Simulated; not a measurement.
Input and command of a calculation (plane waves; scalar-relativistic PAW potentials unless the input names others):

```yaml
crystal:
  lattice:
    - [-1.9422824023, 3.3641318034, 0.0]
    - [-5.8268472068, -3.3641318034, 0.0]
    - [1.9422824023, 1.1213772678, 6.4350460282]
  atoms:
    - { symbol: Ga, position: [0.5, 0.9024606557, 0.2843126396] }
    - { symbol: Ga, position: [0.0, 0.4687092249, 0.329197002] }
    - { symbol: Ga, position: [0.5, 0.0312907751, 0.670802998] }
    - { symbol: Ga, position: [0.0, 0.5975393443, 0.7156873604] }
    - { symbol: P, position: [0.5, 0.536113362, 0.1442050176] }
    - { symbol: P, position: [0.0, 0.0788974414, 0.2008273926] }
    - { symbol: P, position: [0.5, 0.4211025586, 0.7991726074] }
    - { symbol: P, position: [0.0, 0.963886638, 0.8557949824] }
basis:
  ecutwfc: 420
kpoints:
  mp_grid: { grid: [1, 1, 1] }
hamiltonian:
  xc: pbe
scf:
  occupations: { method: gaussian, width: 0.05 }
  max_iter: 75
output:
  forces: true
  eigenvalues: true
  stress: true
```

```bash
dft run input.yaml --threads 2 --pin off --max-ram 5120MiB --backend cpu --events-out ev --progress --plain --runs-dir out
```

Abridged log:
```
Pseudopotentials: kind: paw
Pseudopotential: Ga, paw, valence charge 13, recommended cutoff 420 eV (normal)
Pseudopotential: P, paw, valence charge 5, recommended cutoff 420 eV (normal)
Functional definition: PBE
Crystal: 8 atoms, lattice volume = 168.189 Å³
Basis set: ecut = 420 eV, 3299 PW (Γ), exchange–correlation on 54×90×96 points (8 copies of the dense FFT grid, shifted against one another)
Bands: 44, of which v1, the nominal top of the filled ones, is band 36 counted from 1 (35 counted from 0)
Symmetry: 4 space group operations
Space group: P21/m (ITA 11), of the structure as read, at distance tolerance 5.5e-5 Å
k-points: 1
Initial density: superposition of atomic densities (neutral atoms: chi_scale 0, normalization atom), corrected by the library's trained network
Initial wavefunctions: pseudopotential atomic-orbital guess
Functional: x = pbe(κ = 0.804, μ = 0.21951497), c = pbe(β = 0.06672455)
SCF iter   1: F=—  HF=-18139.890469 eV  |F-HF|=—  |Δ(HF+E_count)|=         —  Δρ=3.11e-2  dr2=2.14e0  ethr=1.77e-3  ⟨swp⟩=7.0  Hψ=180  notcnv=0
SCF iter   2: F=—  HF=-18139.458787 eV  |F-HF|=—  |Δ(HF+E_count)|=   4.32e-1  Δρ=1.57e-2  dr2=4.19e-1  ethr=1.77e-3  ⟨swp⟩=3.0  Hψ=70  notcnv=0  defer=3
SCF iter   3: F=—  HF=-18139.431159 eV  |F-HF|=—  |Δ(HF+E_count)|=   2.76e-2  Δρ=4.39e-3  dr2=3.94e-2  ethr=5.81e-4  ⟨swp⟩=2.0  Hψ=54  notcnv=0  defer=3
SCF iter   4: F=—  HF=-18139.447864 eV  |F-HF|=—  |Δ(HF+E_count)|=   1.67e-2  Δρ=1.85e-3  dr2=7.00e-3  ethr=5.47e-5  ⟨swp⟩=3.0  Hψ=83  notcnv=0  defer=1
automatic band count: iteration 4 solves 42 bands in place of 44: the levels show a gap, and the empty bands left out lie too high to hold charge; the band table lists the bands solved (type scf.n_extra_bands for more)
SCF iter   5: F=—  HF=-18139.446638 eV  |F-HF|=—  |Δ(HF+E_count)|=   1.23e-3  Δρ=7.72e-4  dr2=9.39e-4  ethr=9.72e-6  ⟨swp⟩=2.0  Hψ=82  notcnv=0  defer=1
SCF iter   6: F=—  HF=-18139.447448 eV  |F-HF|=—  |Δ(HF+E_count)|=   8.10e-4  Δρ=2.48e-4  dr2=1.18e-4  ethr=1.30e-6  ⟨swp⟩=2.0  Hψ=77  notcnv=0  defer=1
SCF iter   7: F=—  HF=-18139.447588 eV  |F-HF|=—  |Δ(HF+E_count)|=   1.40e-4  Δρ=6.75e-5  dr2=6.70e-6  ethr=1.64e-7  ⟨swp⟩=2.0  Hψ=77  notcnv=0  defer=1
SCF iter   8: F=—  HF=-18139.447593 eV  |F-HF|=—  |Δ(HF+E_count)|=   5.01e-6  Δρ=3.40e-5  dr2=1.85e-6  ethr=9.31e-9  ⟨swp⟩=2.0  Hψ=78  notcnv=0  defer=1
SCF iter   9: F=—  HF=-18139.447594 eV  |F-HF|=—  |Δ(HF+E_count)|=   1.14e-6  Δρ=1.17e-5  dr2=2.56e-7  ethr=2.57e-9  ⟨swp⟩=2.0  Hψ=77  notcnv=0  defer=1
SCF iter  10: F=-18139.447595 eV  HF=-18139.447595 eV  |F-HF|=2.97e-8  |Δ(HF+E_count)|=   4.97e-7  Δρ=3.22e-6  dr2=2.42e-8  ethr=1.39e-10  ⟨swp⟩=13.0  Hψ=197  notcnv=0
SCF 1 converged in 10 iterations: F = -18139.447595 eV  dr2 = 2.42e-8
SCF converged after 10 iterations
Free energy (F): -18139.447595 eV
Harris-Foulkes:  -18139.447595 eV  (|F-HF|=2.97e-8)
Internal energy: -18139.447595 eV  (E = F + TS)
E sigma→0 (E₀):  -18139.447595 eV
Fermi energy:    7.880968 eV
--- Forces (eV/Å), atoms counted from 1 ---
  atom   1  Ga     0.08900405     0.05138651     0.46679674
  atom   2  Ga     0.30119294     0.17389382    -0.28351638
  atom   3  Ga    -0.30119294    -0.17389382     0.28351638
  atom   4  Ga    -0.08900405    -0.05138651    -0.46679674
  atom   5  P      0.12645989     0.07301165    -1.37639036
  atom   6  P     -0.13048078    -0.07533311    -0.19893776
  atom   7  P      0.13048078     0.07533311     0.19893776
  atom   8  P     -0.12645989    -0.07301165     1.37639036
--- Stress (GPa, compression-positive) ---
       10.084680      -6.204322       1.020528
       -6.204322      17.248814       0.589202
        1.020527       0.589202       6.058638
  P = ⅓ Tr σ = 11.1307 GPa (111.307 kbar)
```

Problem. What is wrong with this input?

Solution. The fault is one k-point for a small cell (kpoints.mp_grid.grid: [8, 4, 4] → [1, 1, 1], the first being the value of the sound run). Setting it back cures it. The run converged all the same, with an energy at zero smearing 2.2 eV/atom above the reference's, pressure 11.13 GPa, largest force 1.384 eV/Å, gap on the mesh 0.58 eV, so convergence alone doesn't show that an input is right. A reference run from the same start on usual settings converged with pressure -0.56 GPa, largest force 0.812 eV/Å, gap on the mesh 0.55 eV.

It took 1.6 s on 2 threads of Intel(R) Xeon(R) Platinum 8259CL CPU @ 2.50GHz (Skylake/Cascade Lake), with other jobs on the host, peak memory 0.38 GiB.